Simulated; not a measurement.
# VS2: how the settings move a single-point run

How sensitive is a single-point run of VS2 to its settings? A reference run comes first, then one run with altered input.

Method: reference: DFT, PBE, all-electron LAPW, scalar-relativistic.

### Step 1. The system as given

Symmetry: P-3m1, No. 164, trigonal system. The conventional cell has a = 3.270 Å, b = 3.270 Å, c = 5.933 Å, α = 90.00°, β = 90.00°, γ = 120.00°. Around V (site symmetry -3m) lie 6 S at 2.36 Å. S (site symmetry 3m) has 3 V at 2.36 Å in its first shell of neighbours.

Coordinates:

```xyz
3
Lattice="3.2697 0.0000 0.0000 -1.6348 2.8316 0.0000 0.0000 0.0000 5.9331" Properties=species:S:1:pos:R:3 pbc="T T T"
V     0.0000    0.0000    0.0000
S     1.6348    0.9439    4.5128
S     0.0000    1.8877    1.4202
```

### Step 2. Reference

input.yaml reads:

```yaml
crystal:
  lattice:
    - [3.2696652275, 0.0, 0.0]
    - [-1.6348326138, 2.8316131489, 0.0]
    - [0.0, 0.0, 5.93307177]
  atoms:
    - { symbol: V, position: [0.0, 0.0, 0.0], spin: 0.56 }
    - { symbol: S, position: [0.6666666667, 0.3333333333, 0.76062333] }
    - { symbol: S, position: [0.3333333333, 0.6666666667, 0.23937667] }
magnetization:
  spin_polarized: true
  initial_magnetization: 0.56
  spin_locking: { lock_magnetization: hard }
kpoints:
  mp_grid: { grid: [9, 9, 5] }
scf:
  occupations: { method: fermi_dirac, width: 0.05 }
  lower_state_search: "off"
hamiltonian:
  xc: pbe
  pseudopotentials: { kind: all_electron, lapw: { basis_error: 0.001 } }
output:
  forces: true
  stress: true
  eigenvalues: false
```

Launch:

```console
dft run input.yaml --threads 2 --pin off --max-ram 6144MiB --backend cpu --events-out ev --progress --plain --runs-dir out
```

### Step 3. Changing settings: occupations.method gaussian, occupations.width 0.01

Changes to input.yaml since step 2:

```diff
@@ -16,3 +16,3 @@
 scf:
-  occupations: { method: fermi_dirac, width: 0.05 }
+  occupations: { method: gaussian, width: 0.01 }
   lower_state_search: "off"
```

Q: Predict the outcome of this session. Wanted: for each run, ending; energy change; pressure; abs. moment; force.

As calculated:

| run | ending | energy change | pressure (GPa) | abs. moment (μB) | force (eV/Å) | cycles | time |
| --- | --- | --- | --- | --- | --- | --- | --- |
| reference | converged | 0 | -1.0 | 0.74 | 0.16 | 12 | 20 s |
| 1: occupations.method gaussian, occupations.width 0.01 | converged | 0.0 meV/atom (σ→0) | -1.1 | 0.75 | 0.17 | 13 | 21 s |

Residual by cycle in the longest SCF loop of each run; runs are numbered as in the table. The quantity is the density residual dr2, in eV.

```csv
cycle,reference,run 1
1,1.09,1.09
2,2.68,2.52
3,0.864,0.668
4,0.392,0.154
5,0.0735,0.039
6,0.00499,0.00295
8,7.6e-5,3.5e-5
9,7.7e-6,4.5e-7
10,2.5e-6,5.1e-7
11,6.5e-8,1.6e-8
12,1.5e-8,3.1e-9
13,-,3.0e-9
```

Changing the smearing leaves the energy as it was (0.0 meV/atom). Cost: 13 SCF cycles against 12.

Of two timed runs behind this (inputs of 3 atoms), the shorter needed 20 s of wall time and the longer 21 s, on 2 threads of Arm Neoverse V2. The hosts were shared, so the times are rough. The program was a development build.
